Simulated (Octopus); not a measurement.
# MnS (Fm-3m) in Octopus: settings compared, part 2 of 2

Octopus 16.4. Earlier steps stand in the parts before.

### Step 9. Single point, r2SCAN, collinear spin, ferromagnetic start, 17.67 Å³/atom

The input, inp (second run):

```
CalculationMode = gs
UnitsOutput = eV_Angstrom
PeriodicDimensions = 3
ExperimentalFeatures = yes
PseudopotentialSet = hgh_lda
%LatticeParameters
 1*angstrom | 1*angstrom | 1*angstrom
%
%LatticeVectors
 0 | 2.6045 | 2.6045
 2.6045 | 0 | 2.6045
 2.6045 | 2.6045 | 0
%
%ReducedCoordinates
 "Mn" | 0 | 0 | 0
 "S" | 0.5 | 0.5 | 0.5
%
%Spacing
 0.16014431*angstrom | 0.16014431*angstrom | 0.16014431*angstrom
%
DerivativesOrder = 8
%KPointsGrid
 5 | 5 | 5
%
KPointsUseSymmetries = yes
XCFunctional = mgga_x_r2scan + mgga_c_r2scan
FilterPotentials = filter_none
SpinComponents = polarized
KPointsUseTimeReversal = no
SmearingFunction = fermi_dirac
Smearing = 0.05*eV
ExtraStates = 11
Eigensolver = chebyshev_filter
ConvRelDens = 1e-6
MaximumIter = 120
%Output
 density | cube
 elf | cube
 potential | cube
%
```

The input, inp (first run):

```
CalculationMode = gs
UnitsOutput = eV_Angstrom
PeriodicDimensions = 3
ExperimentalFeatures = yes
PseudopotentialSet = hgh_lda
%LatticeParameters
 1*angstrom | 1*angstrom | 1*angstrom
%
%LatticeVectors
 0 | 2.6045 | 2.6045
 2.6045 | 0 | 2.6045
 2.6045 | 2.6045 | 0
%
%ReducedCoordinates
 "Mn" | 0 | 0 | 0
 "S" | 0.5 | 0.5 | 0.5
%
%Spacing
 0.16014431*angstrom | 0.16014431*angstrom | 0.16014431*angstrom
%
DerivativesOrder = 8
%KPointsGrid
 5 | 5 | 5
%
KPointsUseSymmetries = yes
XCFunctional = gga_x_pbe + gga_c_pbe
FilterPotentials = filter_none
SpinComponents = polarized
KPointsUseTimeReversal = no
GuessMagnetDensity = user_defined
%AtomsMagnetDirection
 4.0
 0.0
%
SmearingFunction = fermi_dirac
Smearing = 0.05*eV
ExtraStates = 11
Eigensolver = chebyshev_filter
ConvRelDens = 1e-4
MaximumIter = 60
```

Potentials or basis: hgh_lda (LDA).

Command:

```
$ OMP_NUM_THREADS=1 octopus > start.log  # on inp (first run)
$ OMP_NUM_THREADS=1 octopus > out.log  # on inp (second run)
```

Run time: 8.9 min. Hardware: 1 thread of Arm Neoverse V2, shared host; peak memory 0.36 GiB.

Results (log left out):

| Item | Value |
| --- | --- |
| Free energy | -678.2673 eV |
| Band gap on the k mesh | 1.42 eV, indirect (least direct gap 3.48 eV) |
| Net moment | 5.00 μB per cell |
| Site moments | Mn +4.95; S +0.59 μB |

Caveat: this is an older set of potentials, less accurate than current ones; the potentials were made for another functional, which shifts forces and pressure; an odd mesh through Γ misses points on the zone boundary, where band edges often lie; a cell with one magnetic atom can't hold antiferromagnetic order, which such compounds often take.

### Step 10. Single point, SCAN, collinear spin, ferromagnetic start, 17.67 Å³/atom

inp (second run): that of step 9 with these lines changed.

```diff
@@ -25,3 +25,3 @@
 KPointsUseSymmetries = yes
-XCFunctional = mgga_x_r2scan + mgga_c_r2scan
+XCFunctional = mgga_x_scan + mgga_c_scan
 FilterPotentials = filter_none
@@ -35,6 +35 @@
 MaximumIter = 120
-%Output
- density | cube
- elf | cube
- potential | cube
-%
```

inp (first run) is that of step 9.

Command:

```
$ OMP_NUM_THREADS=1 octopus > start.log  # on inp (first run)
$ OMP_NUM_THREADS=1 octopus > out.log  # on inp (second run)
```

Run time: 11 min. Hardware: 1 thread of Arm Neoverse V2, shared host; peak memory 0.36 GiB.

Results (log left out):

| Quantity | Value |
| --- | --- |
| Free energy | -679.6571 eV |
| Band gap on the k mesh | 1.51 eV, indirect (least direct gap 3.46 eV) |
| Net moment | 5.00 μB per cell |
| Site moments | Mn +4.95; S +0.57 μB |

Caveat: this is an older set of potentials, less accurate than current ones; the potentials were made for another functional, which shifts forces and pressure; an odd mesh through Γ misses points on the zone boundary, where band edges often lie; a cell with one magnetic atom can't hold antiferromagnetic order, which such compounds often take.

### Step 11. Single point, TPSS, collinear spin, ferromagnetic start, 17.67 Å³/atom

inp (second run): that of step 10 with these lines changed.

```diff
@@ -25,3 +25,3 @@
 KPointsUseSymmetries = yes
-XCFunctional = mgga_x_scan + mgga_c_scan
+XCFunctional = mgga_x_tpss + mgga_c_tpss
 FilterPotentials = filter_none
```

inp (first run) is that of step 10.

Command:

```
$ OMP_NUM_THREADS=1 octopus > start.log  # on inp (first run)
$ OMP_NUM_THREADS=1 octopus > out.log  # on inp (second run)
```

Run time: 8.1 min. Hardware: 1 thread of Arm Neoverse V2, shared host; peak memory 0.36 GiB.

Results (log left out):

```yaml
Free_energy: -684.5864 eV
Band_gap_on_the_k_mesh: 1.50 eV, indirect (least direct gap 3.18 eV)
Net_moment: 5.00 μB per cell
Site_moments: Mn +4.94; S +0.59 μB
```

Caveat: this is an older set of potentials, less accurate than current ones; the potentials were made for another functional, which shifts forces and pressure; an odd mesh through Γ misses points on the zone boundary, where band edges often lie; a cell with one magnetic atom can't hold antiferromagnetic order, which such compounds often take.

### Step 12. Single point, TASK, collinear spin, ferromagnetic start, 17.67 Å³/atom

inp (second run): that of step 11 with these lines changed.

```diff
@@ -25,3 +25,3 @@
 KPointsUseSymmetries = yes
-XCFunctional = mgga_x_tpss + mgga_c_tpss
+XCFunctional = mgga_x_task + lda_c_pw
 FilterPotentials = filter_none
```

inp (first run) is that of step 11.

Potentials or basis: hgh_lda (LDA).

Command:

```
$ OMP_NUM_THREADS=1 octopus > start.log  # on inp (first run)
$ OMP_NUM_THREADS=1 octopus > out.log  # on inp (second run)
```

Wall time 9.3 min (1 thread of Arm Neoverse V2, shared host); peak memory 0.36 GiB.

The run converged. Its results:

* Free energy: -672.2765 eV
* Band gap on the k mesh: 1.18 eV, indirect (least direct gap 3.85 eV)
* Net moment: 5.00 μB per cell
* Site moments: Mn +5.00; S +0.57 μB

Caveat: this is an older set of potentials, less accurate than current ones; the potentials were made for another functional, which shifts forces and pressure; an odd mesh through Γ misses points on the zone boundary, where band edges often lie; a cell with one magnetic atom can't hold antiferromagnetic order, which such compounds often take.

### Step 13. Single point, TB-mBJ, collinear spin, ferromagnetic start, 17.67 Å³/atom

inp (second run): that of step 12 with these lines changed.

```diff
@@ -25,3 +25,3 @@
 KPointsUseSymmetries = yes
-XCFunctional = mgga_x_task + lda_c_pw
+XCFunctional = mgga_x_tb09 + lda_c_pw
 FilterPotentials = filter_none
@@ -35 +35,6 @@
 MaximumIter = 120
+%Output
+ density | cube
+ elf | cube
+ potential | cube
+%
```

inp (first run) is that of step 12.

Command:

```
$ OMP_NUM_THREADS=1 octopus > start.log  # on inp (first run)
$ OMP_NUM_THREADS=1 octopus > out.log  # on inp (second run)
```

Wall time 4.5 min (1 thread of Arm Neoverse V2, shared host); peak memory 0.35 GiB.

The run converged. Its results:

| Item | Value |
| --- | --- |
| Band gap on the k mesh | none (metal or under the smearing width) |
| Net moment | 5.00 μB per cell |
| Site moments | Mn +4.95; S +0.83 μB |

Caveat: the k mesh is coarse (spacing up to 0.42 Å⁻¹), so the values aren't converged; this is an older set of potentials, less accurate than current ones; the potentials were made for another functional, which shifts forces and pressure; a model potential gives levels but no total energy or forces; a cell with one magnetic atom can't hold antiferromagnetic order, which such compounds often take; semilocal functionals often make such compounds metallic where correlation or magnetic order opens a gap, which also shifts bond lengths.

### Step 14. Single point, PBE, collinear spin, ferromagnetic start, 17.67 Å³/atom

The input, inp:

```
CalculationMode = gs
UnitsOutput = eV_Angstrom
PeriodicDimensions = 3
ExperimentalFeatures = yes
PseudopotentialSet = pseudodojo_pbe
%LatticeParameters
 1*angstrom | 1*angstrom | 1*angstrom
%
%LatticeVectors
 0 | 2.6045 | 2.6045
 2.6045 | 0 | 2.6045
 2.6045 | 2.6045 | 0
%
%ReducedCoordinates
 "Mn" | 0 | 0 | 0
 "S" | 0.5 | 0.5 | 0.5
%
%Spacing
 0.14166612*angstrom | 0.14166612*angstrom | 0.14166612*angstrom
%
DerivativesOrder = 8
%KPointsGrid
 6 | 6 | 6
%
KPointsUseSymmetries = yes
XCFunctional = gga_x_pbe + gga_c_pbe
SpinComponents = polarized
KPointsUseTimeReversal = no
GuessMagnetDensity = user_defined
%AtomsMagnetDirection
 4.0
 0.0
%
SmearingFunction = fermi_dirac
Smearing = 0.05*eV
ExtraStates = 11
Eigensolver = chebyshev_filter
ConvRelDens = 1e-6
MaximumIter = 120
```

Potentials or basis: pseudodojo_pbe (PseudoDojo 0.5, PBE).

Command:

```
$ OMP_NUM_THREADS=1 octopus > out.log
```

Wall time 4.7 min (1 thread of Arm Neoverse V2, shared host); peak memory 0.78 GiB.

Results (log left out):

| Quantity | Value |
| --- | --- |
| Free energy | -3264.3307 eV |
| Band gap on the k mesh | none (metal or under the smearing width) |
| Net moment | 4.70 μB per cell |
| Site moments | Mn +4.59; S +0.71 μB |

Caveat: a cell with one magnetic atom can't hold antiferromagnetic order, which such compounds often take; semilocal functionals often make such compounds metallic where correlation or magnetic order opens a gap, which also shifts bond lengths.

### Step 15. Single point, PBE, collinear spin, ferromagnetic start, 17.67 Å³/atom

inp: that of step 14 with these lines changed.

```diff
@@ -30,3 +30,3 @@
 %AtomsMagnetDirection
- 4.0
+ 8.0
  0.0
@@ -39 +39,6 @@
 MaximumIter = 120
+%Output
+ density | cube
+ elf | cube
+ potential | cube
+%
```

Potentials or basis: pseudodojo_pbe (PseudoDojo 0.5, PBE).

Command:

```
$ OMP_NUM_THREADS=1 octopus > out.log
```

Run time: 5 min. Hardware: 1 thread of Arm Neoverse V2, shared host; peak memory 0.78 GiB.

The run converged. Its results:

| Quantity | Value |
| --- | --- |
| Free energy | -3264.3307 eV |
| Band gap on the k mesh | none (metal or under the smearing width) |
| Net moment | 4.70 μB per cell |
| Site moments | Mn +4.59; S +0.71 μB |

Caveat: a cell with one magnetic atom can't hold antiferromagnetic order, which such compounds often take; semilocal functionals often make such compounds metallic where correlation or magnetic order opens a gap, which also shifts bond lengths.

### Step 16. Single point, PBE, 17.67 Å³/atom

inp: that of step 15 with these lines changed.

```diff
@@ -26,12 +26,5 @@
 XCFunctional = gga_x_pbe + gga_c_pbe
-SpinComponents = polarized
-KPointsUseTimeReversal = no
-GuessMagnetDensity = user_defined
-%AtomsMagnetDirection
- 8.0
- 0.0
-%
 SmearingFunction = fermi_dirac
 Smearing = 0.05*eV
-ExtraStates = 11
+ExtraStates = 8
 Eigensolver = chebyshev_filter
@@ -39,6 +32 @@
 MaximumIter = 120
-%Output
- density | cube
- elf | cube
- potential | cube
-%
```

Command:

```
$ OMP_NUM_THREADS=1 octopus > out.log
```

Run time: 1.8 min. Hardware: 1 thread of Arm Neoverse V2, shared host; peak memory 0.4 GiB.

The run converged. Its results:

```
Free energy            : -3261.9305 eV
Band gap on the k mesh : none (metal or under the smearing width)
```

Caveat: the run has no spin polarisation; semilocal functionals often make such compounds metallic where correlation or magnetic order opens a gap, which also shifts bond lengths.

### Step 17. Single point, PBE, collinear spin, random start, 17.67 Å³/atom

inp: that of step 16 with these lines changed.

```diff
@@ -26,5 +26,12 @@
 XCFunctional = gga_x_pbe + gga_c_pbe
+SpinComponents = polarized
+KPointsUseTimeReversal = no
+GuessMagnetDensity = user_defined
+%AtomsMagnetDirection
+ 1.38
+ 0.0
+%
 SmearingFunction = fermi_dirac
 Smearing = 0.05*eV
-ExtraStates = 8
+ExtraStates = 9
 Eigensolver = chebyshev_filter
```

Command:

```
$ OMP_NUM_THREADS=1 octopus > out.log
```

Wall time 4.3 min (1 thread of Arm Neoverse V2, shared host); peak memory 0.72 GiB.

Results (log left out):

- Free energy: -3264.3307 eV
- Band gap on the k mesh: none (metal or under the smearing width)
- Net moment: 4.70 μB per cell
- Site moments: Mn +4.59; S +0.71 μB

Caveat: a cell with one magnetic atom can't hold antiferromagnetic order, which such compounds often take; semilocal functionals often make such compounds metallic where correlation or magnetic order opens a gap, which also shifts bond lengths.

### Step 18. The reference run

An earlier run on the cell as given: functional PBEsol; potentials or basis pseudodojo_pbesol (PseudoDojo 0.4, PBEsol); grid spacing 0.123 Å; k mesh 9 × 9 × 9; occupations fermi-dirac, width 0.05 eV; collinear spin, ferromagnetic start; starting moments [4.0, 0.0] μB.

- Band gap on the k mesh: none (metal or under the smearing width)
- Net moment: 4.72 μB per cell
- Site moments: Mn +4.60; S +0.73 μB
